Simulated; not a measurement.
**LaRuSi**

Method: PBE, scalar-relativistic; no spin polarisation; PAW, 420 eV, 8×8×4 k-mesh, Gaussian smearing of 0.05 eV; PAW files: the program's generated set soft_2.

```
CELL_PARAMETERS angstrom
4.25306 0.00000 0.00000
0.00000 4.25306 0.00000
0.00000 0.00000 7.18102
ATOMIC_POSITIONS crystal
La 0.50000 0.00000 0.68393
La 0.00000 0.50000 0.31607
Si 0.50000 0.00000 0.16540
Si 0.00000 0.50000 0.83460
Ru 0.00000 0.00000 0.00000
Ru 0.50000 0.50000 0.00000
```

The chain of runs began from a cell as deposited in COD, expanded in volume.

Cell and atoms are those of this level's equilibrium.

Path: Γ–X–M–Γ–Z–R–A–Z | X–R | M–A, with Γ = (0.000, 0.000, 0.000), X = (0.000, 0.500, 0.000), M = (0.500, 0.500, 0.000), Z = (0.000, 0.000, 0.500), R = (0.000, 0.500, 0.500), A = (0.500, 0.500, 0.500) in reciprocal vectors of the calculation's cell.

Problem. Is it a metal or an insulator, and if it has a gap, where are the band edges on this path?

Solution. A metal: bands cross the Fermi level.

Levels between -4 and 4 eV from the Fermi level at the path's named points:
| point | below E_F (eV) | above E_F (eV) |
| --- | --- | --- |
| Γ | -3.76 -3.76 -3.68 -3.58 -2.42 -2.00 -2.00 -0.41 -0.41 -0.27 -0.18 | 0.40 0.66 0.88 1.12 1.76 1.76 1.90 1.97 1.97 2.17 2.27 2.39 2.39 2.47 2.51 2.53 2.53 2.61 2.77 3.03 3.47 3.79 3.79 |
| X | -3.57 -3.57 -3.52 -3.52 -2.88 -2.88 -2.21 -2.21 -1.97 -1.97 -1.13 -1.13 -0.42 -0.42 | 1.20 1.20 1.84 1.84 2.07 2.07 2.26 2.26 2.41 2.41 2.43 2.43 2.48 2.48 2.62 2.62 3.10 3.10 3.27 3.27 |
| M | -2.54 -2.54 -2.17 -2.17 -1.99 -1.99 -1.30 -1.30 -0.87 -0.87 -0.26 -0.26 | 0.50 0.50 1.68 1.68 2.17 2.17 2.20 2.20 2.31 2.31 2.35 2.35 2.35 2.35 2.48 2.48 2.49 2.49 3.86 3.86 |
| Z | -3.75 -3.75 -3.68 -2.16 -2.04 -2.04 -0.74 -0.29 -0.26 -0.25 -0.25 | 1.12 1.22 1.52 1.52 1.97 2.14 2.14 2.16 2.24 2.24 2.43 2.47 2.47 2.49 2.50 2.60 2.60 2.64 2.99 2.99 3.53 3.90 |
| R | -3.77 -3.77 -3.50 -3.50 -3.20 -3.20 -2.19 -2.19 -1.80 -1.80 -1.09 -1.09 | 0.45 0.45 0.74 0.74 1.18 1.18 2.18 2.18 2.20 2.20 2.42 2.42 2.43 2.43 2.50 2.50 2.54 2.54 3.00 3.00 |
| A | -2.53 -2.53 -2.30 -2.30 -2.02 -2.02 -1.37 -1.37 -0.88 -0.88 -0.57 -0.57 | 0.99 0.99 1.63 1.63 2.15 2.15 2.21 2.21 2.24 2.24 2.37 2.37 2.40 2.40 2.46 2.46 2.47 2.47 |

It ran for 33 s on 4 threads of Arm Neoverse V1, on a shared host, peak memory 0.85 GiB.

Spin–orbit coupling, which matters for such heavy elements, is left out.
